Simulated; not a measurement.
GdPd3:

```xyz
4
Lattice="4.0800 0.0000 0.0000 0.0000 4.0800 0.0000 0.0000 0.0000 4.0800" Properties=species:S:1:pos:R:3 pbc="T T T"
Gd    0.0000    0.0000    0.0000
Pd    2.0400    2.0400    0.0000
Pd    2.0400    0.0000    2.0400
Pd    0.0000    2.0400    2.0400
```

Alike in all runs: program unnamed; functional PBEsol; potentials or basis built-in PAW; cutoff 420 eV (not typed: the program's choice for these potentials); k mesh 7 × 7 × 7; occupations fermi-dirac, width 0.05 eV.

The same cell was started in several ways:

```csv
start,free energy over the lowest (meV/atom),net moment (μB),site or absolute moments (μB),gap
"collinear spin, ferromagnetic start of up to 8.5 μB",0.0,7.05,Gd +6.92; Pd +0.01,none (metal or under the smearing width)
"collinear spin, ferromagnetic start of up to 7 μB",0.0,7.05,Gd +6.92; Pd +0.01,none (metal or under the smearing width)
"collinear spin, random start of up to 2.1 μB",0.0,7.05,Gd +6.92; Pd +0.01,none (metal or under the smearing width)
no spin polarisation,1947.0,-,-,none (metal or under the smearing width)
```

Allowing spin polarisation gains 1947 meV/atom. A still lower state may exist.

Caveats: without U or exact exchange the f levels are misplaced, which can close gaps and shift moments and volumes; spin-orbit coupling is left out, which moves the levels of the heavy elements (some runs).

Cost: 4 timed runs behind this (PBEsol single point; inputs of 4 atoms) took 2.3 to 9.5 s of wall time each, on 2 threads of Arm Neoverse V1. Launch command: `dft run input.yaml --threads 2 --pin off --max-ram 5632MiB --backend cpu --events-out ev --progress --plain --runs-dir out`. The hosts were shared, and the program was a development build.
